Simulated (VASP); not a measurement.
# NbN (P6_3/mmc) in VASP: a series of runs

Runs on NbN. Level: PBEsol+U. Tasks: single point.

All numbers are computed with VASP 6.6.1; they aren't measurements. Logs are shortened: lines on timing, memory, paths and dates and some standing lists are left out, and cuts for length are marked.

### Step 1. Starting point

The structure is hexagonal, space group P6_3/mmc (No. 194). The conventional cell has a = 2.967 Å, b = 2.967 Å, c = 5.538 Å, α = 90.00°, β = 90.00°, γ = 120.00°. Around Nb (site symmetry -6m2) lie 6 N at 2.20 Å. Around N (site symmetry -3m) lie 6 Nb at 2.20 Å.

### Step 2. Single point, PBEsol+U, collinear spin, ferromagnetic start

File INCAR:

```
PREC     = Accurate       # precision mode
ENCUT    = 520            # plane-wave cutoff, eV
EDIFF    = 1E-7           # SCF threshold, eV
ISMEAR   = 0              # smearing method
SIGMA    = 0.05           # smearing width, eV
LREAL    = F              # projectors in reciprocal space
LASPH    = T              # aspherical terms in the spheres
NELM     = 80             # most SCF steps
ALGO     = Fast           # electronic algorithm
ISIF     = 2              # what is computed and relaxed
LWAVE    = F              # write WAVECAR
LCHARG   = F              # write CHGCAR
ISPIN    = 2              # spin polarisation
MAGMOM   = 0.5 0.5 0 0    # initial moments
LORBIT   = 11             # projections on sites
LMAXMIX  = 4              # l up to which the mixer works
LDAU     = T              # DFT+U
LDAUTYPE = 2            
LDAUL    = 2 -1           # shell
LDAUU    = 2 0            # U, eV
LDAUJ    = 0 0          
LDAUPRINT= 1            
GGA      = PS             # functional
```

File KPOINTS:

```
regular mesh
0
Gamma
  9 9 4
```

File POSCAR:

```
NbN
1.0
    2.9670017000      0.0000000000      0.0000000000
   -1.4835008500      2.5694988500      0.0000000000
    0.0000000000      0.0000000000      5.5380010600
Nb N
2 2
Direct
    0.3333333333      0.6666666667      0.2500000000
    0.6666666667      0.3333333333      0.7500000000
    0.0000000000      0.0000000000      0.0000000000
    0.0000000000      0.0000000000      0.5000000000
```

Potentials or basis: VASP PAW PBE potentials, release 64 (Nb_sv, N).

Command:

```console
cat potpaw_PBE.64/Nb_sv/POTCAR potpaw_PBE.64/N/POTCAR > POTCAR
mpirun -np 1 vasp_std > vasp.out
```

OUTCAR:

```text
PREC = Accurate
   ENCUT = 520
   EDIFF = 1E-7
   ISMEAR = 0
   LREAL = F
   LASPH = T
   NELM = 80
   ISIF = 2
   ISPIN = 2
   LORBIT = 11
   GGA = PS

 ion  position               nearest neighbor table
   1  0.333  0.667  0.250-   3 2.20   4 2.20   3 2.20   4 2.20   3 2.20   4 2.20
   2  0.667  0.333  0.750-   3 2.20   4 2.20   3 2.20   4 2.20   3 2.20   4 2.20
   3  0.000  0.000  0.000-   1 2.20   2 2.20   2 2.20   1 2.20   2 2.20   1 2.20
   4  0.000  0.000  0.500-   1 2.20   2 2.20   2 2.20   1 2.20   2 2.20   1 2.20

  LATTYP: Found a hexagonal cell.
 ALAT       =     2.9670017000
 C/A-ratio  =     1.8665311382

  Lattice vectors:

 A1 = (   2.9670017000,   0.0000000000,   0.0000000000)
 A2 = (  -1.4835008500,   2.5694988500,   0.0000000000)
 A3 = (   0.0000000000,   0.0000000000,   5.5380010600)

Analysis of symmetry for initial positions (statically):
=====================================================================
 Subroutine PRICEL returns:
 Original cell was already a primitive cell.

 Routine SETGRP: Setting up the symmetry group for a
 hexagonal supercell.

 Subroutine GETGRP returns: Found 24 space group operations
 (whereof 12 operations were pure point group operations)
 out of a pool of 24 trial point group operations.

The static configuration has the point symmetry D_3d.
 The point group associated with its full space group is D_6h.

Analysis of symmetry for dynamics (positions and initial velocities):
=====================================================================
 Subroutine PRICEL returns:
 Original cell was already a primitive cell.

 Routine SETGRP: Setting up the symmetry group for a
 hexagonal supercell.

 Subroutine GETGRP returns: Found 24 space group operations
 (whereof 12 operations were pure point group operations)
 out of a pool of 24 trial point group operations.

The dynamic configuration has the point symmetry D_3d.
 The point group associated with its full space group is D_6h.

Analysis of structural, dynamic, and magnetic symmetry:
=====================================================================
 Subroutine PRICEL returns:
 Original cell was already a primitive cell.

 Routine SETGRP: Setting up the symmetry group for a
 hexagonal supercell.

 Subroutine GETGRP returns: Found 24 space group operations
 (whereof 12 operations were pure point group operations)
 out of a pool of 24 trial point group operations.

The overall configuration has the point symmetry D_3d.
 The point group associated with its full space group is D_6h.

 Subroutine INISYM returns: Found 24 space group operations
 (whereof 12 operations are pure point group operations),
 and found     1 'primitive' translations

----------------------------------------------------------------------------------------

                                     Primitive cell

  volume of cell :      42.2201

  direct lattice vectors                    reciprocal lattice vectors
     2.967001700  0.000000000  0.000000000     0.337040589  0.194590474  0.000000000
    -1.483500850  2.569498850  0.000000000     0.000000000  0.389180949  0.000000000
[... 152 lines left out ...]
 -0.0000  0.0000 -0.0000  0.1670  0.0000
 -0.0000  0.0000  0.0000  0.0000  0.2638

 occupancies and eigenvectors

  o =  0.1670  v = -0.0000  0.0000 -0.0000 -1.0000  0.0000  0.0000  0.0000  0.0000  0.0000  0.0000      0.0000  0.0000  0.0000  0.0000  0.0000  0.0000  0.0000  0.0000  0.0000  0.0000
  o =  0.1670  v = -0.0000 -1.0000 -0.0000 -0.0000  0.0000  0.0000  0.0000  0.0000  0.0000  0.0000      0.0000  0.0000  0.0000  0.0000  0.0000  0.0000  0.0000  0.0000  0.0000  0.0000
  o =  0.1670  v =  0.0000  0.0000  0.0000  0.0000  0.0000 -0.0000  0.0000  0.0000 -1.0000 -0.0000      0.0000  0.0000  0.0000  0.0000  0.0000  0.0000  0.0000  0.0000  0.0000  0.0000
  o =  0.1670  v =  0.0000  0.0000  0.0000  0.0000  0.0000 -0.0000 -1.0000 -0.0000 -0.0000 -0.0000      0.0000  0.0000  0.0000  0.0000  0.0000  0.0000  0.0000  0.0000  0.0000  0.0000
  o =  0.2638  v =  0.0000  0.0000  0.0000  0.0000  0.0000  0.0244 -0.0000 -0.0000 -0.0000  0.9997      0.0000  0.0000  0.0000  0.0000  0.0000  0.0000  0.0000  0.0000  0.0000  0.0000
  o =  0.2638  v =  0.0000  0.0000  0.0000  0.0000  0.0000 -0.9997 -0.0000 -0.0000  0.0000  0.0244      0.0000  0.0000  0.0000  0.0000  0.0000  0.0000  0.0000  0.0000  0.0000  0.0000
  o =  0.2638  v =  0.0263  0.0000 -0.0000  0.0000  0.9997  0.0000  0.0000  0.0000  0.0000  0.0000      0.0000  0.0000  0.0000  0.0000  0.0000  0.0000  0.0000  0.0000  0.0000  0.0000
  o =  0.2638  v = -0.9997  0.0000 -0.0000  0.0000  0.0263  0.0000  0.0000  0.0000  0.0000  0.0000      0.0000  0.0000  0.0000  0.0000  0.0000  0.0000  0.0000  0.0000  0.0000  0.0000
  o =  0.2983  v =  0.0000  0.0000 -1.0000  0.0000 -0.0000  0.0000  0.0000  0.0000  0.0000  0.0000      0.0000  0.0000  0.0000  0.0000  0.0000  0.0000  0.0000  0.0000  0.0000  0.0000
  o =  0.2983  v =  0.0000  0.0000  0.0000  0.0000  0.0000  0.0000  0.0000 -1.0000 -0.0000 -0.0000      0.0000  0.0000  0.0000  0.0000  0.0000  0.0000  0.0000  0.0000  0.0000  0.0000

atom =   2  type =  1  l = 2

 onsite density matrix

spin component  1

  0.2638 -0.0000 -0.0000 -0.0000 -0.0000
 -0.0000  0.1670  0.0000  0.0000  0.0000
 -0.0000  0.0000  0.2983  0.0000  0.0000
 -0.0000  0.0000  0.0000  0.1670  0.0000
 -0.0000  0.0000  0.0000  0.0000  0.2638

spin component  2

  0.2638 -0.0000 -0.0000 -0.0000 -0.0000
 -0.0000  0.1670  0.0000  0.0000  0.0000
 -0.0000  0.0000  0.2983  0.0000  0.0000
 -0.0000  0.0000  0.0000  0.1670  0.0000
 -0.0000  0.0000  0.0000  0.0000  0.2638

 occupancies and eigenvectors

  o =  0.1670  v = -0.0000  0.0000  0.0000 -1.0000  0.0000  0.0000  0.0000  0.0000  0.0000  0.0000      0.0000  0.0000  0.0000  0.0000  0.0000  0.0000  0.0000  0.0000  0.0000  0.0000
  o =  0.1670  v = -0.0000 -1.0000  0.0000 -0.0000  0.0000  0.0000  0.0000  0.0000  0.0000  0.0000      0.0000  0.0000  0.0000  0.0000  0.0000  0.0000  0.0000  0.0000  0.0000  0.0000
  o =  0.1670  v =  0.0000  0.0000  0.0000  0.0000  0.0000 -0.0000  0.0000  0.0000 -1.0000 -0.0000      0.0000  0.0000  0.0000  0.0000  0.0000  0.0000  0.0000  0.0000  0.0000  0.0000
  o =  0.1670  v =  0.0000  0.0000  0.0000  0.0000  0.0000 -0.0000 -1.0000 -0.0000 -0.0000 -0.0000      0.0000  0.0000  0.0000  0.0000  0.0000  0.0000  0.0000  0.0000  0.0000  0.0000
  o =  0.2638  v =  0.0000  0.0000  0.0000  0.0000  0.0000  0.0000  0.0000  0.0000  0.0000 -1.0000      0.0000  0.0000  0.0000  0.0000  0.0000  0.0000  0.0000  0.0000  0.0000  0.0000
  o =  0.2638  v =  0.0000  0.0000  0.0000  0.0000  0.0000  1.0000 -0.0000  0.0000 -0.0000  0.0000      0.0000  0.0000  0.0000  0.0000  0.0000  0.0000  0.0000  0.0000  0.0000  0.0000
  o =  0.2638  v =  0.0000 -0.0000  0.0000 -0.0000 -1.0000  0.0000  0.0000  0.0000  0.0000  0.0000      0.0000  0.0000  0.0000  0.0000  0.0000  0.0000  0.0000  0.0000  0.0000  0.0000
  o =  0.2638  v =  1.0000 -0.0000  0.0000 -0.0000  0.0000  0.0000  0.0000  0.0000  0.0000  0.0000      0.0000  0.0000  0.0000  0.0000  0.0000  0.0000  0.0000  0.0000  0.0000  0.0000
  o =  0.2983  v =  0.0000 -0.0000 -1.0000  0.0000 -0.0000  0.0000  0.0000  0.0000  0.0000  0.0000      0.0000  0.0000  0.0000  0.0000  0.0000  0.0000  0.0000  0.0000  0.0000  0.0000
  o =  0.2983  v =  0.0000  0.0000  0.0000  0.0000  0.0000  0.0000  0.0000 -1.0000  0.0000 -0.0000      0.0000  0.0000  0.0000  0.0000  0.0000  0.0000  0.0000  0.0000  0.0000  0.0000

 number of electron      36.0000002 magnetization      -0.0000050

 Free energy of the ion-electron system (eV)
  ---------------------------------------------------
  ext. energy  EPLUGINS =         0.00000000
  ---------------------------------------------------
  free energy    TOTEN  =       -40.82212770 eV

  energy without entropy =      -40.82108263  energy(sigma->0) =      -40.82160516

 E-fermi :  13.7573     XC(G=0): -13.5862

 val. band max:       13.7265343024   @ k =   0.0000   0.0000   0.5000
 cond. band min:      13.7772097859   @ k =   0.3333   0.1111   0.0000
 fundamental gap:      0.0506754835
 Fermi energy:        13.7572850349

 spin component 1

 k-point     1 :       0.0000    0.0000    0.0000
  band No.  band energies     occupation
      1     -42.5606      1.00000
      2     -42.4798      1.00000
      3     -19.2869      1.00000
      4     -18.4599      1.00000
      5     -18.0870      1.00000
      6     -18.0870      1.00000
[... 1241 lines left out ...]
     22      17.6424      0.00000
     23      17.7434      0.00000

 [... further k-points ...]

------------------------ aborting loop because EDIFF is reached ----------------------------------------

  FORCE on cell =-STRESS in cart. coord.  units (eV):
  Direction    XX          YY          ZZ          XY          YZ          ZX
  --------------------------------------------------------------------------------------
  -------------------------------------------------------------------------------------
  Total        0.3319208      0.3319208      0.1636087     -0.0000000     -0.0000000      0.0000000
  in kB       12.5958008     12.5958009      6.2086594     -0.0000000     -0.0000000      0.0000000
  external PRESSURE =      10.4667537 kB  Pullay stress =       0.0000000 kB

 VOLUME and BASIS-vectors are now :
 -----------------------------------------------------------------------------
  energy-cutoff  :      520.00
  volume of cell :       42.22
      direct lattice vectors                 reciprocal lattice vectors
     2.967001700  0.000000000  0.000000000     0.337040589  0.194590474  0.000000000
    -1.483500850  2.569498850  0.000000000     0.000000000  0.389180949  0.000000000
     0.000000000  0.000000000  5.538001060     0.000000000  0.000000000  0.180570569

 POSITION                                       TOTAL-FORCE (eV/Angst)
 -----------------------------------------------------------------------------------
     -0.00000      1.71300      1.38450        -0.000000      0.000000      0.000000
      1.48350      0.85650      4.15350         0.000000     -0.000000      0.000000
      0.00000      0.00000      0.00000         0.000000      0.000000      0.000000
      0.00000      0.00000      2.76900         0.000000      0.000000      0.000000
 -----------------------------------------------------------------------------------
    total drift:                               -0.000000      0.000000     -0.000000

  FREE ENERGIE OF THE ION-ELECTRON SYSTEM (eV)
  ---------------------------------------------------
  free  energy   TOTEN  =       -40.8221277001 eV

  energy  without entropy=      -40.8210826273  energy(sigma->0) =      -40.82160516

 total charge

# of ion       s       p       d       tot
------------------------------------------
    1        2.161   6.074   2.286  10.520
    2        2.161   6.074   2.286  10.520
    3        1.227   2.520   0.000   3.747
    4        1.227   2.520   0.000   3.747
--------------------------------------------------
tot          6.776  17.187   4.571  28.534

 magnetization (x)

# of ion       s       p       d       tot
------------------------------------------
    1       -0.000  -0.000  -0.000  -0.000
    2       -0.000  -0.000  -0.000  -0.000
    3        0.000   0.000   0.000   0.000
    4        0.000   0.000   0.000   0.000
--------------------------------------------------
tot          0.000   0.000  -0.000   0.000
```

Wall time 4.8 min (1 thread of AMD EPYC 7R13 (Zen 3), shared host); peak memory 0.18 GiB.

What came out:

- Free energy: -40.8221 eV
- Pressure: 1.0 GPa
- Band gap on the k mesh: none (metal or under the smearing width)
- Net moment: 0.00 μB per cell
- Valence electrons inside the program's atomic spheres: Nb 10.52; N 3.75

Stress tensor (GPa, compression positive):
```
1.26 0.00 0.00
0.00 1.26 0.00
0.00 0.00 0.62
```

Eigenvalues of the final occupation matrices:
| site | spin | trace | eigenvalues |
| --- | --- | --- | --- |
| site 1 d | 1 | 1.16 | 0.17 0.17 0.26 0.26 0.30 |
| site 1 d | 2 | 1.16 | 0.17 0.17 0.26 0.26 0.30 |
| site 2 d | 1 | 1.16 | 0.17 0.17 0.26 0.26 0.30 |
| site 2 d | 2 | 1.16 | 0.17 0.17 0.26 0.26 0.30 |

Caveat: the PAW data sets were made with another functional, which shifts forces and pressure a little. The state reached can hang on the start; a lower one may exist.

### Step 3. Single point, PBEsol+U, collinear spin, antiferromagnetic start

INCAR, as its differences from that of step 2:

```diff
@@ -13,3 +13,3 @@
 ISPIN    = 2              # spin polarisation
-MAGMOM   = 0.5 0.5 0 0    # initial moments
+MAGMOM   = 0.5 -0.5 0 0   # initial moments
 LORBIT   = 11             # projections on sites
```

KPOINTS is that of step 2.

POSCAR is that of step 2.

Potentials or basis: VASP PAW PBE potentials, release 64 (Nb_sv, N).

Command:

```console
cat potpaw_PBE.64/Nb_sv/POTCAR potpaw_PBE.64/N/POTCAR > POTCAR
mpirun -np 1 vasp_std > vasp.out
```

Run time: 5.6 min. Hardware: 1 thread of AMD EPYC 7R13 (Zen 3), shared host; peak memory 0.18 GiB.

The run converged. Its results:

| Quantity | Value |
| --- | --- |
| Free energy | -40.8221 eV |
| Pressure | 1.1 GPa |
| Band gap on the k mesh | none (metal or under the smearing width) |
| Net moment | 0.00 μB per cell |
| Valence electrons inside the program's atomic spheres | Nb 10.52; N 3.75 |

Stress tensor (GPa, compression positive):
```
1.34 0.00 0.00
0.00 1.34 0.00
0.00 0.00 0.72
```

Levels at points of the mesh, in eV from the Fermi level:
Spin up:
```
           k point  band 15  band 16  band 17  band 18  band 19  band 20  band 21  band 22
(0.00, 0.00, 0.00)    -4.09    -2.94    -2.83    -1.01    -1.01     0.53     0.56     0.65
(0.00, 0.00, 0.50)    -4.88    -4.88    -0.03    -0.03     0.79     0.79     0.79     0.79
```
Spin down:
| k point | band 16 | band 17 | band 18 | band 19 | band 20 | band 21 |
| --- | --- | --- | --- | --- | --- | --- |
| (0.00, 0.00, 0.00) | -2.94 | -2.83 | -1.01 | -1.01 | 0.53 | 0.58 |
| (0.00, 0.00, 0.50) | -4.88 | -0.03 | -0.03 | 0.79 | 0.79 | 0.79 |

Eigenvalues of the final occupation matrices:
```csv
site,spin,trace,eigenvalues
site 1 d,1,1.16,0.17 0.17 0.26 0.26 0.30
site 1 d,2,1.16,0.17 0.17 0.26 0.26 0.30
site 2 d,1,1.16,0.17 0.17 0.26 0.26 0.30
site 2 d,2,1.16,0.17 0.17 0.26 0.26 0.30
```

Caveat: the PAW data sets were made with another functional, which shifts forces and pressure a little. The state reached can hang on the start; a lower one may exist.
